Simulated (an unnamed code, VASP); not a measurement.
**One calculation of BiSe, two programs**

```
Bi Se
1.0
     0.00000    3.17494    2.89872
     3.17494    0.00000    2.89872
     3.17494    3.17494    0.00000
Bi Se
1 1
Direct
  0.00000 0.00000 0.00000
  0.50000 0.50000 0.50000
```

Alike in both runs: task single point; functional PBE; k mesh 14 × 14 × 14; occupations gaussian, width 0.15 eV; no spin polarisation.

```csv
,VASP,unnamed code
version,VASP 6.6.1,unnamed code
potentials or method,"VASP PAW PBE potentials, release 64 (Bi_d, Se)","scalar-relativistic, plane waves, PAW"
plane-wave cutoff (eV),520,420
valence electrons in the cell,21,31
```

VASP gave:

| Item | Value |
| --- | --- |
| gap on the k mesh at the Fermi level (eV) | none |
| pressure (GPa) | 0.9 |
| largest component of the traceless stress (GPa) | 5.26 |

Problem. Which values does the unnamed code return?

Solution. gap on the k mesh at the Fermi level (eV): none; pressure (GPa): 0.9; largest component of the traceless stress (GPa): 5.25.

A gap of «none» marks a metal or a gap that the smearing closes. The two sets of potentials don't hold the same shells in valence.

Caveats: spin-orbit coupling is left out, which moves the levels of the heavy elements.

Time and hardware:

- unnamed code: 25 s of wall time on 1 thread of an Arm Neoverse N1, started by `dft run input.yaml --threads 1 --pin off --max-ram 2048MiB --backend cpu --events-out ev --progress --plain --runs-dir out`.

Each time is that of a single run on a shared host, so it is rough. A run may also have computed things that aren't shown. The unnamed code was a development build.
